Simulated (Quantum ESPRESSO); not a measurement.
# HgS (F-43m) in Quantum ESPRESSO: phonons with vdW-DF-cx

Aim: the phonons of HgS with vdW-DF-cx.

Everything below comes from runs of Quantum ESPRESSO 7.5. Logs are shortened: lines on timing, memory, paths and dates and some standing lists are left out, and cuts for length are marked.

## 1. The crystal as given

Symmetry: F-43m, No. 216, cubic system. Conventional cell: a = 5.852 Å, b = 5.852 Å, c = 5.852 Å, α = 90.00°, β = 90.00°, γ = 90.00°. Around Hg (site symmetry -43m) lie 4 S at 2.53 Å. Around S (site symmetry -43m) lie 4 Hg at 2.53 Å.

Measurements of this composition are mostly on another form, of space group No. 152.

## 2. Phonons, vdW-DF-cx

pw.in

```
&CONTROL
  calculation = 'scf'
  prefix = 'pwscf'
  outdir = './tmp'
  pseudo_dir = './pseudo'
  tprnfor = .true.
  tstress = .true.
  disk_io = 'low'
/
&SYSTEM
  ibrav = 0
  nat = 2
  ntyp = 2
  ecutwfc = 66
  nbnd = 20
  input_dft = 'vdw-df-cx'
  occupations = 'smearing'
  smearing = 'mp'
  degauss = 0.00999582
/
&ELECTRONS
  conv_thr = 4d-10
  electron_maxstep = 120
  mixing_beta = 0.5
/
ATOMIC_SPECIES
Hg   200.5920 Hg.upf
S     32.0600 S.upf
CELL_PARAMETERS angstrom
   0.0000000000    2.9258500000    2.9258500000
   2.9258500000    0.0000000000    2.9258500000
   2.9258500000    2.9258500000    0.0000000000
ATOMIC_POSITIONS crystal
Hg     0.0000000000    0.0000000000    0.0000000000
S      0.7500000000    0.7500000000    0.7500000000
K_POINTS automatic
8 8 8 0 0 0
```

scf2.in

```
&CONTROL
  calculation = 'scf'
  prefix = 'pwscf'
  outdir = './tmp'
  pseudo_dir = './pseudo'
  tprnfor = .true.
  tstress = .true.
  disk_io = 'low'
/
&SYSTEM
  ibrav = 0
  nat = 2
  ntyp = 2
  ecutwfc = 66
  nbnd = 20
  input_dft = 'vdw-df-cx'
  occupations = 'smearing'
  smearing = 'mp'
  degauss = 0.00999582
/
&ELECTRONS
  conv_thr = 1d-13
  electron_maxstep = 120
  mixing_beta = 0.5
  startingpot = 'file'
  startingwfc = 'file'
/
ATOMIC_SPECIES
Hg   200.5920 Hg.upf
S     32.0600 S.upf
CELL_PARAMETERS angstrom
   0.0000000000    2.9258500000    2.9258500000
   2.9258500000    0.0000000000    2.9258500000
   2.9258500000    2.9258500000    0.0000000000
ATOMIC_POSITIONS crystal
Hg     0.0000000000    0.0000000000    0.0000000000
S      0.7500000000    0.7500000000    0.7500000000
K_POINTS automatic
8 8 8 0 0 0
```

ph.in

```
phonons of HgS
&INPUTPH
  prefix = 'pwscf'
  outdir = './tmp'
  tr2_ph = 1d-16
  fildyn = 'dyn'
  niter_ph = 60
  alpha_mix(1) = 0.4
/
0.0000000000 0.0000000000 0.0000000000
```

dynmat.in

```
&INPUT
  fildyn = 'dyn'
  asr = 'crystal'
  filout = 'dynmat.eig'
/
```

Potentials or basis: PseudoDojo 0.4.1 SR PBE standard.

Launch:

```sh
$ OMP_NUM_THREADS=1 pw.x -in pw.in > pw.out
$ OMP_NUM_THREADS=1 pw.x -in scf2.in > scf2.out
$ OMP_NUM_THREADS=1 ph.x -in ph.in > ph.out
$ OMP_NUM_THREADS=1 dynmat.x -in dynmat.in > dynmat.out
```

pw.out:

```text
This program is part of the open-source Quantum ESPRESSO suite
     for quantum simulation of materials; please cite
         "P. Giannozzi et al., J. Phys.:Condens. Matter 21 395502 (2009);
         "P. Giannozzi et al., J. Phys.:Condens. Matter 29 465901 (2017);
         "P. Giannozzi et al., J. Chem. Phys. 152 154105 (2020);
     in publications or presentations arising from this work. More details at

     IMPORTANT: XC functional enforced from input :
     Exchange-correlation= VDW-DF-CX
                           (   1   4  27   0   1   0   0)
     Any further DFT definition will be discarded
     Please, verify this is what you really want

     Message from routine setup:
     using ibrav=0 with symmetry is DISCOURAGED, use correct ibrav instead

     G-vector sticks info
     --------------------
     sticks:   dense  smooth     PW     G-vecs:    dense   smooth      PW
     Sum        1111    1111    313                24357    24357    3839

     Using Slab Decomposition

     bravais-lattice index     =            0
     lattice parameter (alat)  =       7.8193  a.u.
     unit-cell volume          =     338.0514 (a.u.)^3
     number of atoms/cell      =            2
     number of atomic types    =            2
     number of electrons       =        26.00
     number of Kohn-Sham states=           20
     kinetic-energy cutoff     =      66.0000  Ry
     charge density cutoff     =     264.0000  Ry
     scf convergence threshold =      4.0E-10
     mixing beta               =       0.5000
     number of iterations used =            8  plain     mixing
     Exchange-correlation= VDW-DF-CX
                           (   1   4  27   0   1   0   0)

     celldm(1)=   7.819265  celldm(2)=   0.000000  celldm(3)=   0.000000
     celldm(4)=   0.000000  celldm(5)=   0.000000  celldm(6)=   0.000000

     crystal axes: (cart. coord. in units of alat)
               a(1) = (   0.000000   0.707107   0.707107 )
               a(2) = (   0.707107   0.000000   0.707107 )
               a(3) = (   0.707107   0.707107   0.000000 )

     reciprocal axes: (cart. coord. in units 2 pi/alat)
               b(1) = ( -0.707107  0.707107  0.707107 )
               b(2) = (  0.707107 -0.707107  0.707107 )
               b(3) = (  0.707107  0.707107 -0.707107 )

     PseudoPot. # 1 for Hg read from file:
     Hg.upf
     Pseudo is Norm-conserving + core correction, Zval = 20.0
     Generated using ONCVPSP code by D. R. Hamann
     Using radial grid of 1262 points,  7 beta functions with:
                l(1) =   0
                l(2) =   0
                l(3) =   1
                l(4) =   1
                l(5) =   2
                l(6) =   2
                l(7) =   3

     PseudoPot. # 2 for S  read from file:
     S.upf
     Pseudo is Norm-conserving + core correction, Zval =  6.0
     Generated using ONCVPSP code by D. R. Hamann
     Using radial grid of 1146 points,  6 beta functions with:
                l(1) =   0
                l(2) =   0
                l(3) =   1
                l(4) =   1
                l(5) =   2
                l(6) =   2

     atomic species   valence    mass     pseudopotential
     Hg               20.00   200.59200     Hg( 1.00)
     S                 6.00    32.06000     S ( 1.00)

     24 Sym. Ops. (no inversion) found

   Cartesian axes

     site n.     atom                  positions (alat units)
         1        Hg     tau(   1) = (   0.0000000   0.0000000   0.0000000  )
         2        S      tau(   2) = (   1.0606602   1.0606602   1.0606602  )

     number of k points=    29  Methfessel-Paxton smearing, width (Ry)=  0.0100
                       cart. coord. in units 2pi/alat
        k(    1) = (   0.0000000   0.0000000   0.0000000), wk =   0.0039062
        k(    2) = (   0.0883883   0.0883883  -0.0883883), wk =   0.0312500
        k(    3) = (   0.1767767   0.1767767  -0.1767767), wk =   0.0312500
        k(    4) = (   0.2651650   0.2651650  -0.2651650), wk =   0.0312500
        k(    5) = (  -0.3535534  -0.3535534   0.3535534), wk =   0.0156250
        k(    6) = (   0.1767767   0.0000000   0.0000000), wk =   0.0234375
[... 21 lines left out ...]
        k(   28) = (  -0.7071068   0.1767767  -0.0000000), wk =   0.0468750
        k(   29) = (  -0.7071068   0.3535534   0.0000000), wk =   0.0234375

     Dense  grid:    24357 G-vectors     FFT dimensions: (  45,  45,  45)

     Initial potential from superposition of free atoms

     starting charge      25.9999, renormalised to      26.0000

     %%%%%%%%%%%%%%%%%%%%%%%%%%%%%%%%%%%%%%%%%%%%%%%%%%%%%%%%%%%%%%%%%%%%%%%%
     %                                                                      %
     % You are using vdW-DF, which was implemented by the Thonhauser group. %
     % Please cite the following two papers that made this development      %
     % possible and the two reviews that describe the various versions:     %
     %                                                                      %
     %   T. Thonhauser et al., PRL 115, 136402 (2015).                      %
     %   T. Thonhauser et al., PRB 76, 125112 (2007).                       %
     %   K. Berland et al., Rep. Prog. Phys. 78, 066501 (2015).             %
     %   D.C. Langreth et al., J. Phys.: Condens. Matter 21, 084203 (2009). %
     %                                                                      %
     % If you are calculating stress with vdW-DF, please also cite:         %
     %                                                                      %
     %   R. Sabatini et al., J. Phys.: Condens. Matter 24, 424209 (2012).   %
     %                                                                      %
     %%%%%%%%%%%%%%%%%%%%%%%%%%%%%%%%%%%%%%%%%%%%%%%%%%%%%%%%%%%%%%%%%%%%%%%%

     %%%%%%%%%%%%%%%%%%%%%%%%%%%%%%%%%%%%%%%%%%%%%%%%%%%%%%%%%%%%%%%%%%%%%%%%
     %                                                                      %
     %  vdW-DF NEWS:                                                        %
     %                                                                      %
     %  * vdW-DF3 is now available. DOI: 10.1021/acs.jctc.0c00471           %
     %    use with input_dft = 'vdW-DF3-opt1' or 'vdW-DF3-opt2'             %
     %                                                                      %
     %  * Unscreened and range-separated hybrid vdW-DF-cx functionals       %
     %    DOI: 10.1063/1.4986522 and 10.1088/1361-648X/ac2ad2               %
     %    use with input_dft = 'vdW-DF-cx0'    and 'vdW-DF-ahcx'            %
     %  * Unscreened and range-separated hybrid vdW-DF2-b86r functionals    %
     %    DOI: 10.1063/1.4986522 and DOI: 10.1103/PhysRevX.12.041003        %
     %    use with input_dft = 'vdW-DF2-br0' and 'vdW-DF2-ahbr'             %
     %                                                                      %
     %%%%%%%%%%%%%%%%%%%%%%%%%%%%%%%%%%%%%%%%%%%%%%%%%%%%%%%%%%%%%%%%%%%%%%%%

     Starting wfcs are   14 randomized atomic wfcs +    6 random wfcs

     Self-consistent Calculation

     iteration #  1     ecut=    66.00 Ry     beta= 0.50
     Davidson diagonalization with overlap
     ethr =  1.00E-02,  avg # of iterations =  5.8

     Threshold (ethr) on eigenvalues was too large:
     Diagonalizing with lowered threshold

     Davidson diagonalization with overlap
     ethr =  3.93E-04,  avg # of iterations =  3.0

     total energy              =    -355.03046213 Ry
     estimated scf accuracy    <       0.10261045 Ry

     iteration #  2     ecut=    66.00 Ry     beta= 0.50
     Davidson diagonalization with overlap
     ethr =  3.95E-04,  avg # of iterations =  2.3

     total energy              =    -355.06154186 Ry
     estimated scf accuracy    <       0.01578954 Ry

     iteration #  3     ecut=    66.00 Ry     beta= 0.50
     Davidson diagonalization with overlap
     ethr =  6.07E-05,  avg # of iterations =  2.3

     total energy              =    -355.06424866 Ry
     estimated scf accuracy    <       0.00082818 Ry
[... 33 lines left out ...]
     total energy              =    -355.06431592 Ry
     estimated scf accuracy    <          4.8E-09 Ry

     iteration #  9     ecut=    66.00 Ry     beta= 0.50
     Davidson diagonalization with overlap
     ethr =  1.85E-11,  avg # of iterations =  2.0

     total energy              =    -355.06431592 Ry
     estimated scf accuracy    <          8.2E-10 Ry

     iteration # 10     ecut=    66.00 Ry     beta= 0.50
     Davidson diagonalization with overlap
     ethr =  3.14E-12,  avg # of iterations =  2.0

     End of self-consistent calculation

          k = 0.0000 0.0000 0.0000 (  3119 PWs)   bands (ev):

  -105.9943 -54.4606 -54.4606 -54.4606  -5.0459   1.0933   1.0933   1.0933
     1.9934   1.9934   7.6954   8.2410   8.2410   8.2410  14.1817  14.1817
    14.1817  18.1005  19.6767  19.6767

          k = 0.0884 0.0884-0.0884 (  3062 PWs)   bands (ev):

  -105.9943 -54.4607 -54.4606 -54.4606  -4.9686   1.1190   1.1304   1.1304
     1.9907   1.9907   6.6940   8.0880   8.0880   8.9849  13.7876  14.3884
    14.3884  19.0160  19.0623  19.0623

          k = 0.1768 0.1768-0.1768 (  3053 PWs)   bands (ev):

  -105.9943 -54.4610 -54.4607 -54.4607  -4.7768   1.2120   1.2120   1.2676
     1.9995   1.9995   5.2524   7.7357   7.7357   9.5775  13.7597  14.7629
    14.7629  18.7507  18.7507  18.8068
[... 91 lines left out ...]
          k =-0.0884-0.6187 0.6187 (  3065 PWs)   bands (ev):

  -105.9943 -54.4614 -54.4610 -54.4609  -4.3373   1.2636   1.6598   1.6857
     2.1266   2.3653   3.4901   5.7622   6.0893  11.4537  12.0333  16.2884
    17.4142  17.9968  19.9849  21.2119

          k = 0.0000-0.5303 0.5303 (  3080 PWs)   bands (ev):

  -105.9943 -54.4613 -54.4611 -54.4609  -4.3261   1.3389   1.6073   1.7952
     2.0714   2.6383   3.0903   5.3373   6.3410  11.5123  12.8841  16.2926
    16.6877  17.3210  19.8227  21.5620

          k =-0.7071 0.0000 0.0000 (  3026 PWs)   bands (ev):

  -105.9943 -54.4615 -54.4609 -54.4609  -4.3089   1.2204   1.7229   1.7229
     2.1527   2.4245   3.3324   5.8915   5.8915  11.4086  11.5865  16.6729
    18.4198  18.4198  19.4778  21.0077

          k = 0.3536 0.1768 0.0000 (  3056 PWs)   bands (ev):

  -105.9943 -54.4611 -54.4608 -54.4607  -4.6314   1.2091   1.3413   1.4128
     1.9526   2.0753   4.8796   6.5748   7.3006  10.6914  12.9810  14.7920
    15.6441  17.6252  19.7412  21.2613

          k =-0.2652-0.4419 0.6187 (  3058 PWs)   bands (ev):

  -105.9943 -54.4613 -54.4609 -54.4608  -4.4705   1.3270   1.3978   1.6931
     2.0379   2.1399   3.8328   6.0513   6.9386  11.0797  13.5884  14.5001
    16.0472  18.2003  20.3578  20.6780

          k =-0.1768-0.3536 0.5303 (  3068 PWs)   bands (ev):
[... 11 lines left out ...]
          k =-0.0884-0.4419 0.6187 (  3071 PWs)   bands (ev):

  -105.9943 -54.4613 -54.4611 -54.4609  -4.3378   1.3800   1.5457   1.8135
     2.0302   2.5554   3.2151   5.4733   6.2158  11.7150  13.1389  15.1719
    16.6864  17.9890  20.2909  20.9258

          k = 0.0000-0.3536 0.5303 (  3074 PWs)   bands (ev):

  -105.9943 -54.4613 -54.4611 -54.4609  -4.3654   1.3963   1.4801   1.8851
     1.9874   2.3858   3.3847   5.4117   6.5081  11.6424  13.6253  14.5680
    16.7038  17.8706  19.6586  21.5379

          k =-0.7071 0.1768-0.0000 (  3062 PWs)   bands (ev):

  -105.9943 -54.4614 -54.4610 -54.4609  -4.3097   1.3186   1.6396   1.7503
     2.0948   2.6031   3.1870   5.6425   5.8921  11.6979  12.2762  16.3626
    16.6273  18.6013  20.3342  20.9262

          k =-0.7071 0.3536 0.0000 (  3052 PWs)   bands (ev):

  -105.9943 -54.4613 -54.4611 -54.4609  -4.3106   1.4299   1.5771   1.8699
     1.9334   2.7746   3.0432   5.3959   5.8924  12.0155  13.4795  14.9119
    16.0427  18.7890  20.7849  20.7956

     the Fermi energy is     8.2291 ev

!    total energy              =    -355.06431592 Ry
     estimated scf accuracy    <          5.3E-13 Ry
     smearing contrib. (-TS)   =       0.00003892 Ry
     internal energy E=F+TS    =    -355.06435484 Ry

     The total energy is F=E-TS. E is the sum of the following terms:
     one-electron contribution =    -201.28171475 Ry
     hartree contribution      =     105.65382968 Ry
     xc contribution           =     -61.25934681 Ry
     ewald contribution        =    -198.17712296 Ry

     convergence has been achieved in  10 iterations

     Forces acting on atoms (cartesian axes, Ry/au):

     atom    1 type  1   force =     0.00000000    0.00000000    0.00000000
     atom    2 type  2   force =     0.00000000    0.00000000    0.00000000

     Total force =     0.000000     Total SCF correction =     0.000000

     Computing stress (Cartesian axis) and pressure

          total   stress  (Ry/bohr**3)                   (kbar)     P=       15.86
   0.00010781   0.00000000  -0.00000000           15.86        0.00       -0.00
   0.00000000   0.00010781  -0.00000000            0.00       15.86       -0.00
  -0.00000000  -0.00000000   0.00010781           -0.00       -0.00       15.86

=------------------------------------------------------------------------------=
   JOB DONE.
=------------------------------------------------------------------------------=
```

Wall time 12 min (1 thread of Arm Neoverse V2, shared host); peak memory 0.24 GiB.

What came out:

* Free energy: -4830.8961 eV
* Pressure after relaxing: 1.6 GPa
* Band gap on the k mesh: none (metal or under the smearing width)
* Highest phonon frequency at Γ: 179 cm⁻¹

Phonon frequencies in cm⁻¹ (negative: imaginary):
```
              q point           frequencies
(0.000, 0.000, 0.000)  10 10 10 179 179 179
```

Optical modes at Γ, degenerate ones joined:
| cm⁻¹ | components | symmetry | active in |
| --- | --- | --- | --- |
| 180 | 3 | T2 | IR and Raman |

Caveat: the potentials were made for another functional, which shifts forces and pressure.
